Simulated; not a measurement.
## Cd2SnO4 — 17O nuclear quadrupole resonance

Cell: a computed structure from the Materials Project (it need not be an observed phase), atoms as given.

```cif
data_Cd2SnO4
_symmetry_space_group_name_H-M 'Fd-3m:1'
_symmetry_Int_Tables_number 227
_cell_length_a 9.3318
_cell_length_b 9.3318
_cell_length_c 9.3318
_cell_angle_alpha 90.000
_cell_angle_beta 90.000
_cell_angle_gamma 90.000
loop_
_atom_site_label
_atom_site_type_symbol
_atom_site_symmetry_multiplicity
_atom_site_Wyckoff_symbol
_atom_site_fract_x
_atom_site_fract_y
_atom_site_fract_z
Cd Cd 16 d 0.1250 0.3750 0.8750
Sn Sn 8 a 0.5000 0.5000 0.0000
O O 32 e 0.3758 0.6242 0.1242
```

One atom of each set is listed; the run and its k-mesh use a cell of 14 atoms with edges of 6.60, 6.60, 6.60 Å.

Level of theory: DFT, PBE, plane waves and PAW, scalar-relativistic, 420 eV cutoff, Γ-centred 5×5×5 k-points, Fermi–Dirac smearing 0.02 eV.

17O: I = 5/2, Q = -25.58 mb (year-2017 value). Static lattice, zero field.

Q: The simulated lines lie at 0.954, 1.91 MHz. What are |C_Q|, η and |V_zz| at O?

A: For I = 5/2 and η = 0 the lines are 3|C_Q|/20 and twice that; η pulls their ratio below 2. Here |C_Q| = 6.36 MHz, η = 0.00 and |V_zz| = 10.29 × 10²¹ V/m². The calculation gives V_zz positive; the lines don't show the sign. The site has 1 Sn at 2.01 Å, 3 Cd at 2.34 Å.

An axis of threefold or higher order runs through O, so V_zz lies along it and η is zero.

Without spin–orbit coupling (the program notes it for Cd and Sn) the gradients can shift by some per cent, and by up to a factor of two, as the program warns. With a gap of 0.12 eV under a smearing of 0.02 eV the band edges are partly filled, so small gradients can hang on the smearing and the k-mesh.

Timing: the run behind this (14 atoms in its input) took 17 s on one thread of Intel Xeon Platinum 8259CL (Skylake/Cascade Lake), with a peak memory of 0.67 GiB. The command was `dft run input.yaml --threads 1 --pin off --max-ram 2560MiB --backend cpu --events-out ev --progress --plain --runs-dir out`. The host was shared, and the program was a development build.
